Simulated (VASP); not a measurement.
# InAs (F-43m) in VASP: further runs

Aim: see how the results for InAs move with the level of theory and the settings. Levels: PBE, LDA, r2SCAN. Tasks: single point.

Program: VASP 6.6.1. These are calculated values, not measurements. Logs are shortened: lines on timing, memory, paths and dates and some standing lists are left out, and cuts for length are marked.

**Measured values to compare with.**

From a printed reference work, data compilation, for a bulk crystal of InAs at 4.2 K: band gap 0.418 eV (direct).

The results are compared with them further down.

## (1) The cell of the first run

Symmetry: F-43m, No. 216, cubic system. Conventional cell: a = 6.186 Å, b = 6.186 Å, c = 6.186 Å, α = 90.00°, β = 90.00°, γ = 90.00°. In (site symmetry -43m) has 4 As at 2.68 Å within 3.5 Å. Within 3.5 Å of As (site symmetry -43m) lie 4 In at 2.68 Å.

## (2) Single point, PBE

INCAR reads:

```
SYSTEM = InAs
PREC = Accurate
ENCUT = 500
EDIFF = 1E-6
ISMEAR = 0
SIGMA = 0.1
LREAL = .FALSE.
LASPH = .TRUE.
NELM = 120
ALGO = Normal
ISIF = 2
LWAVE = .FALSE.
LCHARG = .FALSE.
GGA = PE
NBANDS = 36
GGA_COMPAT = .FALSE.
KPAR = 4
```

KPOINTS reads:

```
regular mesh
0
G
  21 21 8
  0 0 0
```

POSCAR reads:

```
InAs
1.0
    4.3743937299      0.0000000000      0.0000000000
   -2.1871968650      3.7883360963      0.0000000000
    0.0000000000      0.0000000000     10.7150325723
In As
3 3
Direct
    0.0000000000      0.0000000000      0.0000000000
    0.3333333333      0.6666666667      0.3333333333
    0.6666666667      0.3333333333      0.6666666667
    0.6666666667      0.3333333333      0.4166666667
    0.3333333333      0.6666666667      0.0833333333
    1.0000000000      0.0000000000      0.7500000000
```

Potentials or basis: VASP PAW PBE potentials, release 64 (In_d, As).

Started as:

```console
> cat potpaw_PBE.64/In_d/POTCAR potpaw_PBE.64/As/POTCAR > POTCAR
> mpirun -np 4 vasp_std > vasp.out
```

OUTCAR:

```text
SYSTEM = InAs
   PREC = Accurate
   ENCUT = 500
   EDIFF = 1E-6
   ISMEAR = 0
   LREAL = .FALSE.
   LASPH = .TRUE.
   NELM = 120
   ISIF = 2
   GGA = PE

 ion  position               nearest neighbor table
   1  0.000  0.000  0.000-   5 2.68   5 2.68   6 2.68   5 2.68
   2  0.333  0.667  0.333-   4 2.68   5 2.68   4 2.68   4 2.68
   3  0.667  0.333  0.667-   6 2.68   6 2.68   4 2.68   6 2.68
   4  0.667  0.333  0.417-   2 2.68   3 2.68   2 2.68   2 2.68
   5  0.333  0.667  0.083-   1 2.68   1 2.68   2 2.68   1 2.68
   6  0.000  0.000  0.750-   3 2.68   3 2.68   1 2.68   3 2.68

  LATTYP: Found a hexagonal cell.
 ALAT       =     4.3743937299
 C/A-ratio  =     2.4494897428

  Lattice vectors:

 A1 = (   4.3743937299,   0.0000000000,   0.0000000000)
 A2 = (  -2.1871968650,   3.7883360963,   0.0000000000)
 A3 = (   0.0000000000,   0.0000000000,  10.7150325723)

Analysis of symmetry for initial positions (statically):
=====================================================================
 Subroutine PRICEL returns following result:

  LATTYP: Found a face centered cubic cell.
 ALAT       =     6.1863269394

  Lattice vectors:

 A1 = (   2.1871968647,  -1.2627786986,   3.5716775237)
 A2 = (  -0.0000000003,   2.5255573977,   3.5716775237)
 A3 = (  -2.1871968645,  -1.2627786990,   3.5716775248)

   3 primitive cells build up your supercell.

 Routine SETGRP: Setting up the symmetry group for a
 hexagonal supercell.

 Subroutine GETGRP returns: Found  6 space group operations
 (whereof  6 operations were pure point group operations)
 out of a pool of 24 trial point group operations.

The static configuration has the point symmetry C_3v.

Analysis of symmetry for dynamics (positions and initial velocities):
=====================================================================
 Subroutine PRICEL returns following result:

  LATTYP: Found a face centered cubic cell.
 ALAT       =     6.1863269394

  Lattice vectors:

 A1 = (   2.1871968647,  -1.2627786986,   3.5716775237)
 A2 = (  -0.0000000003,   2.5255573977,   3.5716775237)
 A3 = (  -2.1871968645,  -1.2627786990,   3.5716775248)

   3 primitive cells build up your supercell.

 Routine SETGRP: Setting up the symmetry group for a
[... 103 lines left out ...]
   LASPH  =      T    aspherical Exc in radial PAW
   ENCUT  =  500.0 eV  36.75 Ry    6.06 a.u.   7.98  7.98 19.54*2*pi/ulx,y,z
   NELM   =    120;   NELMIN=  2; NELMDL= -5     # of ELM steps
   EDIFF  = 0.1E-05   stopping-criterion for ELM
   LREAL  =      F    real-space projection
   EDIFFG = 0.1E-04   stopping-criterion for IOM
   NSW    =      0    number of steps for IOM
   IBRION =     -1    ionic relax: 0-MD 1-quasi-New 2-CG
   NFREE  =      0    steps in history (QN), initial steepest desc. (CG)
   ISIF   =      2    stress and relaxation
   ISYM   =      2    0-nonsym 1-usesym 2-fastsym
   POTIM  = 0.5000    time-step for ionic-motion
   TEBEG  =    0.0;   TEEND  =   0.0 temperature during run
   PSTRESS=    0.0 pullay stress
   NELECT =      54.0000    total number of electrons
   NUPDOWN=      -1.0000    fix difference up-down
   EMIN   =  10.00;   EMAX   =-10.00  energy-range for DOS
   EFERMI =   0.00;   METHOD = LEGACY
   ISMEAR =     0;   SIGMA  =   0.10  broadening in eV -4-tet -1-fermi 0-gaus
   EFERMI_NEDOS =   21; number of points for ismear=-14 and -15
   IALGO  =     38    algorithm
   IMIX   =      4    mixing-type and parameters
     AMIX     =   0.40;   BMIX     =  1.00
     AMIX_MAG =   1.60;   BMIX_MAG =  1.00
  volume/ion in A,a.u.               =      29.59       199.71
  Fermi-wavevector in a.u.,A,eV,Ry     =   1.100912  2.080423 16.490374  1.212008
  Thomas-Fermi vector in A             =   2.237331
   LORBIT       =      0    0 simple, 1 ext, 2 COOP (PROOUT), +10 PAW based schemes
   GGA     = PE    functional components
   LHFCALC =     F    Hartree Fock is set to
   AEXX    =    0.0000 exact exchange contribution
   IVDW    =     0    specifies the selected vdW correction
   LEPSILON=     F    determine dielectric tensor
   LRPA    =     F    only Hartree local field effects (RPA)
 non-spin polarized calculation
 Gauss-broadening in eV      SIGMA  =   0.10
  energy-cutoff  :      500.00
  volume of cell :      177.57
 maximum number of plane-waves:      4548
   NGX = 15   NGY = 15   NGZ = 39

 number of electron      54.0000005 magnetization

 Free energy of the ion-electron system (eV)
  ---------------------------------------------------
  ext. energy  EPLUGINS =         0.00000000
  ---------------------------------------------------
  free energy    TOTEN  =       -23.16009177 eV

  energy without entropy =      -23.15998608  energy(sigma->0) =      -23.16003893

 E-fermi :   3.9539     XC(G=0):  -8.7967

 val. band max:        3.8415780843   @ k =   0.0000   0.0000   0.0000
 cond. band min:       4.1091221225   @ k =   0.0000   0.0000   0.1250
 fundamental gap:      0.2675440382
 Fermi energy:         3.9539111948

 k-point     1 :       0.0000    0.0000    0.0000
  band No.  band energies     occupation
      1     -10.4966      2.00000
      2     -10.4966      2.00000
      3     -10.4257      2.00000
      4     -10.4257      2.00000
      5     -10.4257      2.00000
      6     -10.4055      2.00000
[... 925 lines left out ...]
     35       8.6685      0.00000
     36       8.8983      0.00000

 [... further k-points ...]

------------------------ aborting loop because EDIFF is reached ----------------------------------------

  FORCE on cell =-STRESS in cart. coord.  units (eV):
  Direction    XX          YY          ZZ          XY          YZ          ZX
  --------------------------------------------------------------------------------------
  -------------------------------------------------------------------------------------
  Total        0.0564068      0.0564068      0.0560917     -0.0000000      0.0000000      0.0000000
  in kB        0.5089582      0.5089582      0.5061148     -0.0000000      0.0000000      0.0000000
  external PRESSURE =       0.5080104 kB  Pullay stress =       0.0000000 kB

 VOLUME and BASIS-vectors are now :
 -----------------------------------------------------------------------------
  energy-cutoff  :      500.00
  volume of cell :      177.57
      direct lattice vectors                 reciprocal lattice vectors
     4.374393730  0.000000000  0.000000000     0.228603107  0.131984066  0.000000000
    -2.187196865  3.788336096  0.000000000     0.000000000  0.263968131  0.000000000
     0.000000000  0.000000000 10.715032572     0.000000000  0.000000000  0.093326828

 POSITION                                       TOTAL-FORCE (eV/Angst)
 -----------------------------------------------------------------------------------
      0.00000      0.00000      0.00000        -0.000000      0.000000      0.000001
     -0.00000      2.52556      3.57168        -0.000000     -0.000000      0.000001
      2.18720      1.26278      7.14336        -0.000000      0.000000      0.000001
      2.18720      1.26278      4.46460         0.000000     -0.000000     -0.000001
     -0.00000      2.52556      0.89292         0.000000     -0.000000     -0.000001
      0.00000      0.00000      8.03627         0.000000     -0.000000     -0.000001
 -----------------------------------------------------------------------------------
    total drift:                               -0.000000      0.000000      0.000027

  FREE ENERGIE OF THE ION-ELECTRON SYSTEM (eV)
  ---------------------------------------------------
  free  energy   TOTEN  =       -23.1600917732 eV

  energy  without entropy=      -23.1599860795  energy(sigma->0) =      -23.16003893
```

OSZICAR:

```text
N       E                     dE             d eps       ncg     rms          rms(c)
DAV:   1     0.484456877414E+03    0.48446E+03   -0.23455E+04 25272   0.158E+03
DAV:   2     0.345696946032E+02   -0.44989E+03   -0.43773E+03 25348   0.404E+02
DAV:   3    -0.209390265807E+02   -0.55509E+02   -0.54439E+02 30596   0.160E+02
DAV:   4    -0.237943722804E+02   -0.28553E+01   -0.28437E+01 30868   0.367E+01
DAV:   5    -0.239228910876E+02   -0.12852E+00   -0.12848E+00 38936   0.735E+00    0.723E+00
DAV:   6    -0.232012065479E+02    0.72168E+00   -0.13307E+00 33524   0.129E+01    0.391E+00
DAV:   7    -0.231605846726E+02    0.40622E-01   -0.66785E-01 39088   0.409E+00    0.103E+00
DAV:   8    -0.231581839143E+02    0.24008E-02   -0.78632E-02 35488   0.276E+00    0.443E-01
DAV:   9    -0.231590513669E+02   -0.86745E-03   -0.79971E-03 38940   0.998E-01    0.196E-01
DAV:  10    -0.231598532627E+02   -0.80190E-03   -0.10744E-03 27828   0.159E-01    0.824E-02
DAV:  11    -0.231600892904E+02   -0.23603E-03   -0.40364E-04 31592   0.166E-01    0.350E-02
DAV:  12    -0.231600859163E+02    0.33741E-05   -0.21910E-05 34880   0.345E-02    0.119E-02
DAV:  13    -0.231600924495E+02   -0.65332E-05   -0.22289E-05 25480   0.179E-02    0.764E-03
DAV:  14    -0.231600917732E+02    0.67624E-06   -0.20469E-06 25372   0.923E-03
   1 F= -.23160092E+02 E0= -.23160039E+02  d E =-.105694E-03
```

stdout:

```text
POSCAR found type information on POSCAR InAs
 POSCAR found :  2 types and       6 ions
 scaLAPACK will be used
 LDA part: xc-table for (Slater+PW92), standard interpolation
 POSCAR, INCAR and KPOINTS ok, starting setup
 FFT: planning ... GRIDC
 FFT: planning ... GRID_SOFT
 FFT: planning ... GRID
 WAVECAR not read
 entering main loop
```

Wall time 6 min (4 MPI ranks of AMD EPYC 9R45 (Zen 5), shared host); peak memory 1.5 GiB.

What came out:

```yaml
Free_energy: -23.1601 eV
Pressure: 0.1 GPa
Band_gap_on_the_k_mesh: zero (filled and empty bands touch)
```

Caveat: semilocal functionals underestimate gaps, and a narrow one can read as zero; spin-orbit coupling is left out, which moves the levels of the heavy elements.

## (3) Single point, LDA

INCAR reads:

```
SYSTEM = InAs
PREC = Accurate ; ENCUT = 520
EDIFF = 1E-7 ; ISMEAR = 0
SIGMA = 0.1 ; LREAL = .False.
LASPH = .True. ; NELM = 60
ALGO = Normal ; ISIF = 2
LWAVE = .False. ; LCHARG = .False.
NBANDS = 16
```

KPOINTS reads:

```
regular mesh
0
Gamma
  12 12 12
  0 0 0
```

POSCAR reads:

```
InAs
1.0
    0.0000000000      3.0931634716      3.0931634716
    3.0931634716      0.0000000000      3.0931634716
    3.0931634716      3.0931634716      0.0000000000
In As
1 1
Direct
    0.0000000000      0.0000000000      0.0000000000
    0.2500000000      0.2500000000      0.2500000000
```

Potentials or basis: VASP PAW LDA potentials, release 64 (In_d, As).

Started as:

```console
> cat potpaw_LDA.64/In_d/POTCAR potpaw_LDA.64/As/POTCAR > POTCAR
> mpirun -np 1 vasp_std > vasp.out
```

OUTCAR:

```text
SYSTEM = InAs
   PREC = Accurate
   ENCUT = 520
   EDIFF = 1E-7
   ISMEAR = 0
   LREAL = .False.
   LASPH = .True.
   NELM = 60
   ISIF = 2

 ion  position               nearest neighbor table
   1  0.000  0.000  0.000-   2 2.68   2 2.68   2 2.68   2 2.68
   2  0.250  0.250  0.250-   1 2.68   1 2.68   1 2.68   1 2.68

  LATTYP: Found a face centered cubic cell.
 ALAT       =     6.1863269432

  Lattice vectors:

 A1 = (   0.0000000000,   3.0931634716,   3.0931634716)
 A2 = (   3.0931634716,   0.0000000000,   3.0931634716)
 A3 = (   3.0931634716,   3.0931634716,   0.0000000000)

Analysis of symmetry for initial positions (statically):
=====================================================================
 Subroutine PRICEL returns:
 Original cell was already a primitive cell.

 Routine SETGRP: Setting up the symmetry group for a
 face centered cubic supercell.

 Subroutine GETGRP returns: Found 24 space group operations
 (whereof 24 operations were pure point group operations)
 out of a pool of 48 trial point group operations.

The static configuration has the point symmetry T_d .

Analysis of symmetry for dynamics (positions and initial velocities):
[... 164 lines left out ...]
 fundamental gap:      0.5382033139
 Fermi energy:         3.7266778265

 k-point     1 :       0.0000    0.0000    0.0000
  band No.  band energies     occupation
      1     -10.5644      2.00000
      2     -10.5644      2.00000
      3     -10.5644      2.00000
      4     -10.4620      2.00000
      5     -10.4620      2.00000
      6      -7.8330      2.00000
[... 433 lines left out ...]
      3     -10.5296      2.00000
      4     -10.4613      2.00000
      5     -10.4570      2.00000
      6      -6.4248      2.00000
[... 8 lines left out ...]
     15      13.1090      0.00000
     16      13.4436      0.00000

 [... further k-points ...]

------------------------ aborting loop because EDIFF is reached ----------------------------------------

  FORCE on cell =-STRESS in cart. coord.  units (eV):
  Direction    XX          YY          ZZ          XY          YZ          ZX
  --------------------------------------------------------------------------------------
  -------------------------------------------------------------------------------------
  Total       -1.4178468     -1.4178468     -1.4178468     -0.0000000      0.0000000     -0.0000000
  in kB      -38.3796735    -38.3796735    -38.3796735     -0.0000000      0.0000000     -0.0000000
  external PRESSURE =     -38.3796735 kB  Pullay stress =       0.0000000 kB

 VOLUME and BASIS-vectors are now :
 -----------------------------------------------------------------------------
  energy-cutoff  :      520.00
  volume of cell :       59.19
      direct lattice vectors                 reciprocal lattice vectors
     0.000000000  3.093163472  3.093163472    -0.161646807  0.161646807  0.161646807
     3.093163472  0.000000000  3.093163472     0.161646807 -0.161646807  0.161646807
     3.093163472  3.093163472  0.000000000     0.161646807  0.161646807 -0.161646807

 POSITION                                       TOTAL-FORCE (eV/Angst)
 -----------------------------------------------------------------------------------
      0.00000      0.00000      0.00000        -0.000000     -0.000000     -0.000000
      1.54658      1.54658      1.54658         0.000000      0.000000      0.000000
 -----------------------------------------------------------------------------------
    total drift:                                0.000000      0.000000      0.000000

  FREE ENERGIE OF THE ION-ELECTRON SYSTEM (eV)
  ---------------------------------------------------
  free  energy   TOTEN  =        -8.9749805798 eV

  energy  without entropy=       -8.9748231323  energy(sigma->0) =       -8.97490186
```

Run time: 50 s. Hardware: 1 thread of Intel Xeon Platinum 8488C (Sapphire Rapids), shared host; peak memory 0.22 GiB.

What came out:

```yaml
Free_energy: -8.9750 eV
Pressure: -3.8 GPa
Band_gap_on_the_k_mesh: zero (filled and empty bands touch)
```

Levels at points of the mesh, in eV from the Fermi level:
```
           k point  band 6  band 7  band 8  band 9  band 10  band 11  band 12  band 13
(0.00, 0.00, 0.00)  -11.56   -0.80   -0.06   -0.06    -0.06     3.72     3.72     3.72
(0.50, 0.00, 0.00)  -10.28   -5.57   -0.97   -0.97     0.60     4.49     4.49     6.52
(0.50, 0.50, 0.00)   -9.81   -5.70   -2.19   -2.19     1.46     1.87     8.51     8.60
```

Caveat: the cell stands under tension; semilocal functionals underestimate gaps, and a narrow one can read as zero; spin-orbit coupling is left out, which moves the levels of the heavy elements.

## (4) Single point, r2SCAN

POSCAR is that of step 3.

INCAR.step1 reads:

```
PREC = Accurate ; ENCUT = 520
ISMEAR = 0 ; SIGMA = 0.1
LREAL = F ; LASPH = T
NELM = 100 ; NBANDS = 16
GGA = PE ; ALGO = Normal
EDIFF = 1E-4 ; LWAVE = T
LCHARG = F
```

INCAR.step2 reads:

```
PREC = Accurate ; ENCUT = 520
EDIFF = 1E-6 ; ISMEAR = 0
SIGMA = 0.1 ; LREAL = F
LASPH = T ; NELM = 100
ALGO = Normal ; ISIF = 2
LWAVE = F ; LCHARG = F
METAGGA = R2SCAN ; LMIXTAU = T
NBANDS = 16 ; ISTART = 1
```

KPOINTS reads:

```
Automatic mesh
0
Gamma
  12 12 12
```

Potentials or basis: VASP PAW PBE potentials, release 64 (In_d, As).

Started as:

```console
> cat potpaw_PBE.64/In_d/POTCAR potpaw_PBE.64/As/POTCAR > POTCAR
> cp INCAR.step1 INCAR
> mpirun -np 1 vasp_std > vasp.out
> cp INCAR.step2 INCAR
> mpirun -np 1 vasp_std > vasp.out
```

Run time: 3.2 min. Hardware: 1 thread of Intel Xeon Platinum 8488C (Sapphire Rapids), shared host; peak memory 0.26 GiB.

The run converged. Its results:

| Item | Value |
| --- | --- |
| Free energy | -38.0486 eV |
| Pressure | -2.0 GPa |
| Band gap on the k mesh | zero (filled and empty bands touch) |

Levels at points of the mesh, in eV from the Fermi level:
```tsv
k point	band 6	band 7	band 8	band 9	band 10	band 11	band 12	band 13
(0.00, 0.00, 0.00)	-11.93	-0.19	-0.06	-0.06	-0.06	4.17	4.17	4.17
(0.50, 0.00, 0.00)	-10.60	-5.60	-0.98	-0.98	1.09	4.94	4.94	7.11
(0.50, 0.50, 0.00)	-10.10	-5.71	-2.23	-2.23	1.86	2.26	9.31	9.39
```

Caveat: semilocal functionals underestimate gaps, and a narrow one can read as zero; the PAW data sets were made with another functional, which shifts forces and pressure a little; spin-orbit coupling is left out, which moves the levels of the heavy elements.

(Continued in part 2 of 2.)

The gap in the log of VASP goes by the Fermi energy; the results here count the filled bands.